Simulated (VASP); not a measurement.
Runs of VASP 6.6.1 on MnSn2. It takes space group I4/mcm (No. 140, tetragonal). Conventional cell: a = 6.659 Å, b = 6.659 Å, c = 5.447 Å, α = 90.00°, β = 90.00°, γ = 90.00°. Sn (site symmetry m2m) is surrounded by 4 Mn at 2.84 Å and 3 Sn at 3.06 to 3.19 Å. Around Mn (site symmetry 422) lie 2 Mn at 2.72 Å and 8 Sn at 2.84 Å. 

```tsv
task	potentials or basis	cell	k mesh	cutoff (eV)	smearing	gap on the mesh (eV)	pressure (GPa)	moment (μB)	relaxed volume (Å³/atom)	largest force (eV/Å)
single point	VASP PAW PBE potentials, release 64 (Sn_d, Mn_pv)	as given	6 × 6 × 6	520	gaussian 0.015 eV	none	-0.9	4.56	-	0.18
band structure	VASP PAW PBE potentials, release 64 (Sn, Mn)	as given	6 × 6 × 6	500	fermi-dirac 0.05 eV	-	(b)	(a)	-	0.18
relaxation of cell and atoms	VASP PAW PBE potentials, release 64 (Sn_d, Mn_pv)	relaxed	5 × 5 × 5	600	fermi-dirac 0.05 eV	none	0.0	4.47	19.91	0.01
relaxation of cell and atoms	VASP PAW PBE potentials, release 64 (Sn, Mn)	relaxed	6 × 6 × 6	580	fermi-dirac 0.05 eV	none	0.0	4.33	19.78	-
```

Alike in all rows: level PBE; spin collinear, ferromagnetic start.

Problem. Estimate the missing entries.

Solution. (a) 4.49; (b) -1.1.

Caveats: spin-orbit coupling is left out, which moves the levels of the heavy elements (some runs).

A k mesh can miss the band edges, and the runs leave out spin-orbit coupling on Sn.

A gap of «none» marks a metal or a gap under the smearing width.

The runs don't all hold the same shells in valence.

Wall time of the runs with 6 atoms in the input: PBE single point, 7 min; PBE band structure, 8.6 min; PBE cell relaxation (2 runs), 13 to 15 min each. They ran on one MPI rank of Intel Xeon Platinum 8488C (Sapphire Rapids). Launch command: `mpirun -np 1 vasp_std > vasp.out`. The times give a sense of scale, and aren't a controlled comparison. The hosts were shared with other jobs, which can slow a run.
